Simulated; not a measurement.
# Sr3AsN: a fit and a missing row

Sr3AsN, Pm-3m, a = 5.086 Å. The structure is a Materials Project entry; whether it is the stable form wasn't checked. The program: r2SCAN, PAW, 500 eV, Γ-centred 6×6×6 mesh on 5 atoms, Gaussian smearing 0.02 eV; no spin polarisation. Symmetry fixes shape and atoms, so the cell is only scaled; pressure is positive in compression.

```tsv
V (Å³/atom)	P (GPa)
24.740	3.68
25.530	1.69
26.319	0.00
27.109	-1.45
27.898	?
```

Task: Take V0 = 26.319 Å³/atom, fit the third-order Birch–Murnaghan form to the other rows, and predict the missing pressure.

Result: With the Eulerian strain f = ½[(V0/V)^(2/3) − 1] and y = P/[3f(1 + 2f)^(5/2)], the form is the line y = B0 + 1.5 B0 (B0′ − 4) f. Rows (f, y): 0.02105, 52.6; 0.01025, 52.2; -0.00976, 52.0. Means f = 0.007180, y = 52.267; Σ(Δf)² = 0.0004888, ΣΔfΔy = 0.008936; the slope is their ratio. y = 52.14 + 18.28 f GPa, so B0 = 52.1 GPa and B0′ = 4 + 2 × (18.28)/(3 × 52.14) = 4.23. At V = 27.898, f = -0.01905, y = 51.79 and P = -2.69 GPa. The run gave -2.70 GPa, so the fit is 0.01 GPa too high, a small miss on the scale of the series. The form still works here, 33 % of the fitted range beyond its end.

Wall time of the runs with 5 atoms in the input, where recorded: r2SCAN single point (4 runs), 4.7 to 5.4 s each; r2SCAN cell relaxation, 17 s. They ran on one thread (processor not recorded). The times give a sense of scale, and aren't a controlled comparison. The program was a development build.
